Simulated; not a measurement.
# NbAs: the effect of functional

Crystal: NbAs.

```xyz
4
Lattice="-1.7259 1.7259 5.8400 1.7259 -1.7259 5.8400 1.7259 1.7259 -5.8400" Properties=species:S:1:pos:R:3 pbc="T T T"
Nb    0.0000    1.7259    0.0000
Nb    0.0000    0.0000    8.7600
As    0.0000    1.7259    4.8589
As    0.0000    0.0000    1.9389
```

Alike in all runs:

- Program: an electronic-structure code
- Task: band structure
- Potentials or basis: all-electron LAPW, scalar-relativistic
- Basis error allowed: 0.002 eV/atom
- k mesh: 11 × 11 × 11
- Occupations: fermi-dirac, width 0.05 eV
- Spin: no spin polarisation

```tsv
functional	cutoff	pressure (GPa)	largest force (eV/Å)
PBEsol	247 eV (chosen from the basis error)	-2.3	0.29
LDA	246 eV (chosen from the basis error)	-5.5	0.27
r2SCAN	247 eV (chosen from the basis error)	1.9	0.28
PBE	247 eV (chosen from the basis error)	?	?
```

**Question.** What does the run with functional PBE give?

**Answer.** Pressure 3.3 GPa; largest force 0.30 eV/Å.

Run times: 4 timed runs behind this (inputs of 4 atoms) took 2.9 to 3.8 min of wall time each, on 2 threads of Intel Xeon at 2.5 GHz (Skylake/Cascade Lake). The hosts were shared, so the times are rough. The program was a development build.
